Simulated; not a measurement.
## Te4Mo3 — electric field gradients

The cell is a refined structure from the COD whose atoms were relaxed with PBE, the cell held.

```cif
data_Te4Mo3
_symmetry_space_group_name_H-M 'R-3:H'
_symmetry_Int_Tables_number 148
_cell_length_a 10.1790
_cell_length_b 10.1790
_cell_length_c 11.6740
_cell_angle_alpha 90.000
_cell_angle_beta 90.000
_cell_angle_gamma 120.000
loop_
_atom_site_label
_atom_site_type_symbol
_atom_site_symmetry_multiplicity
_atom_site_Wyckoff_symbol
_atom_site_fract_x
_atom_site_fract_y
_atom_site_fract_z
Te1 Te 6 c 0.0000 0.0000 0.2928
Te3 Te 18 f 0.2954 0.3331 0.5806
Mo Mo 18 f 0.5243 0.3514 0.4319
```

One atom of each set is listed; the run and its k-mesh use a cell of 14 atoms with edges of 7.05, 7.05, 7.05 Å.

Level of theory: DFT, PBE, plane waves and PAW, scalar-relativistic, 420 eV cutoff, Γ-centred 5×5×5 k-points, Fermi–Dirac smearing 0.05 eV.

Conventions: |V_zz| ≥ |V_yy| ≥ |V_xx|, η = (V_xx − V_yy)/V_zz, C_Q = eQV_zz/h.

⁹⁷Mo: I = 5/2, Q = 255.0 mb. Quadrupole moments are those of Pyykkö's year-2017 table.

(1) Which values are expected at the nuclei?

## Answers

(1) 

| site | atoms | first shell | V_zz (10²¹ V/m²) | η | C_Q (MHz) |
| --- | --- | --- | --- | --- | --- |
| Te1 | 2 | 3 Mo at 2.75 Å | -8.63 | 0.00 | – |
| Te3 | 6 | 4 Mo at 2.73–2.84 Å | 11.52 | 0.80 | – |
| Mo | 6 | 4 Mo at 2.68–2.77 Å, 5 Te at 2.73–2.84 Å | 3.52 | 0.36 | 21.7 |

An axis of threefold or higher order runs through Te1, so V_zz lies along it and η is zero.

Te has no stable isotope with a ground-state quadrupole moment in the table, so no C_Q is given.

The run finds no gap above 0.1 eV (a metal, or nearly one), so the gradients can move by 10 % or more with the k-mesh. Without spin–orbit coupling the gradients at and beside Te can be off by some per cent, at some sites by more.

Run time: the run behind this (14 atoms in its input) needed 36 s of wall time on 4 threads of Intel Xeon 6975P-C (Granite Rapids), with a peak memory of 1.8 GiB. Launch command: `dft run input.yaml --threads 4 --pin off --max-ram 8192MiB --backend cpu --events-out ev --progress --plain --runs-dir out`. The host was shared, so the time is rough. The program was a development build.
